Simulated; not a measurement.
## What a change of settings does to a run on InBi

The cell is COD entry 1527698, as deposited and not checked against the literature; nothing was relaxed. It differs from other determinations.

First run: DFT, PBE, PAW with the program's default frozen-core files, scalar-relativistic.

Command: `dft run input.yaml --threads 1 --pin off --max-ram 3072MiB --backend cpu --events-out ev --progress --plain --runs-dir out` The run took 60 s on 1 thread of Arm Neoverse V1, with other jobs on the host.

```yaml
crystal:
  lattice:
    - [4.972, 0.0, 0.0]
    - [0.0, 4.972, 0.0]
    - [0.0, 0.0, 4.83]
  atoms:
    - { symbol: In, position: [0.0, 0.0, 0.0] }
    - { symbol: In, position: [0.5, 0.5, 0.0] }
    - { symbol: Bi, position: [0.0, 0.5, 0.3855] }
    - { symbol: Bi, position: [0.5, 0.0, 0.6145] }
kpoints:
  mp_grid: { grid: [8, 8, 9] }
  band_path:
    path:
      - [0.0, 0.0, 0.0]
      - [0.0, 0.5, 0.0]
      - [0.5, 0.5, 0.0]
      - [0.0, 0.0, 0.0]
      - [0.0, 0.0, 0.5]
      - [0.0, 0.5, 0.5]
      - [0.5, 0.5, 0.5]
      - [0.0, 0.0, 0.5]
      - [0.0, 0.5, 0.0]
    npoints: 14
scf:
  occupations: { method: fermi_dirac, width: 0.05 }
hamiltonian:
  xc: pbe
  pseudopotentials: { kind: paw }
output:
  forces: true
  stress: true
  eigenvalues: true
  efg: { contact_densities: true }
  populations: true
  bader: true
  dos: { projected: true, de: 0.2, e_range: [-14, 8] }
  write_density: true
  write_potential: true
  elf: true
  volumetric_format: npy
```

Result: converged; pressure 2.18 GPa; largest force 0.295 eV/Å; no gap on the k mesh; 6 SCF iterations.

No spin–orbit coupling, which matters for the heavy atoms here.

A second run of a changed input logged this at its end:

```
Error: YAML parse error: error: line 27 column 3: unknown field `conv_thr`, expected one of max_iter, algorithm, n_extra_bands, self_checks, convergence, lower_state_search, omitted_lower_state_checks, lower_solution_reach, mixing, occupations, eigensolver, initial_density, exx
  --> <input>:27:3
   |
25 | scf:
26 |   occupations: { method: fermi_dirac, width: 0.05 }
27 |   conv_thr: 0.3
   |   ^ unknown field `conv_thr`, expected one of max_iter, algorithm, n_extra_bands, self_checks, convergence, lower_state_search, omitted_lower_state_checks, lower_solution_reach, mixing, occupations, eigensolver, initial_density, exx
28 |   max_iter: 80
29 | hamiltonian:
   |
```

What was wrong with the input?

A keyword of another program, by this change (others could give a like log):
```diff
@@ -25,4 +25,6 @@
 scf:
   occupations: { method: fermi_dirac, width: 0.05 }
+  conv_thr: 0.3
+  max_iter: 80
 hamiltonian:
   xc: pbe
@@ -34,9 +36,3 @@
   efg: { contact_densities: true }
   populations: true
-  bader: true
-  dos: { projected: true, de: 0.2, e_range: [-14, 8] }
-  write_density: true
-  write_potential: true
-  elf: true
-  volumetric_format: npy
```
